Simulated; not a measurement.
GaAs:

```
As Ga
1.0
     3.99359    0.00000    0.00000
    -1.99680    3.45855    0.00000
     0.00000    0.00000    6.58611
As Ga
2 2
Direct
  0.66667 0.33333 0.87402
  0.33333 0.66667 0.37402
  0.66667 0.33333 0.49998
  0.33333 0.66667 0.99998
```

Measurements of this composition are mostly on another form, of space group No. 216.

Base run:

```yaml
Program: an electronic-structure code
Functional: PBEsol
Potentials_or_basis: built-in PAW
Cutoff: "420 eV (not typed: the program's choice for these potentials)"
k_mesh: 8 × 8 × 4
Occupations: fermi-dirac, width 0.05 eV
Spin: no spin polarisation
```

Its results: band gap on the k mesh 0.40 eV, direct; pressure -0.3 GPa; largest force 0.007 eV/Å.

**Question.** The run is repeated on the same cell with these changes: functional from PBEsol to r2SCAN0; cutoff from 420 eV (not typed: the program's choice for these potentials) to 500 eV (not typed: the program's choice for these potentials); k mesh from 8 × 8 × 4 to 5 × 5 × 3. What comes out?

**Answer.** Band gap on the k mesh 2.25 eV, direct; pressure -1.1 GPa; largest force 0.010 eV/Å.

Several settings changed at once, so the effect can't be laid on one alone.

Caveats: the PAW data sets come from PBE, with cores solved anew for the run's functional, which leaves a small shift of forces and pressure; the thresholds are loose for stress (some runs).

Wall times with 4 atoms in the input: PBEsol band structure, 16 s; r2SCAN0 band structure, 8.9 min. They ran on 2 threads of Arm Neoverse V1. Launch command of the longer: `dft run input.yaml --threads 2 --pin off --max-ram 5632MiB --backend cpu --events-out ev --progress --plain --runs-dir out`. Each time covers all that its run computed. The hosts were shared, and the program was a development build.
